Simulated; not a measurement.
Re$_{3}$B at several levels of theory

One geometry, relaxed with PBE, and single points on it; plane waves with PAW potentials, scalar-relativistic unless the row names spin-orbit coupling. No spin polarisation. Meshes are on the primitive cell of 8 atoms. Gaps are the least over mesh and band path; pressure is positive in compression. Smearing is Gaussian, 0.10 eV.

```
CELL_PARAMETERS angstrom
1.45201 -4.69820 0.00000
1.45201 4.69820 0.00000
0.00000 0.00000 7.34120
ATOMIC_POSITIONS crystal
Re 0.57631 0.42369 0.25000
Re 0.42369 0.57631 0.75000
Re 0.86701 0.13299 0.06563
Re 0.13299 0.86701 0.56563
Re 0.13299 0.86701 0.93437
Re 0.86701 0.13299 0.43437
B 0.25492 0.74508 0.25000
B 0.74508 0.25492 0.75000
```

```csv
level,cutoff (eV),k mesh,gap (eV),pressure (GPa),rough cost with bands (core-min)
PBE,420,12×12×6,0,0.0,6
```

Problem. What do r2SCAN, PBE with spin-orbit coupling, PBEsol give on the same cell?

Solution.
| level | cutoff (eV) | k mesh | gap (eV) | pressure (GPa) | rough cost with bands (core-min) |
| --- | --- | --- | --- | --- | --- |
| r2SCAN | 500 | 12×12×6 | 0 | -6.2 | 9 |
| PBE with spin-orbit coupling | 420 | 12×12×6 | 0 | 0.1 | 15 |
| PBEsol | 420 | 12×12×6 | 0 | -9.2 | 5 |

Spin-orbit coupling is left out except in a row that names it, which matters for the bands of heavy elements.

Hardware for the timed runs behind this: 2 threads of Arm Neoverse V2. The hosts were shared, and the program was a development build.
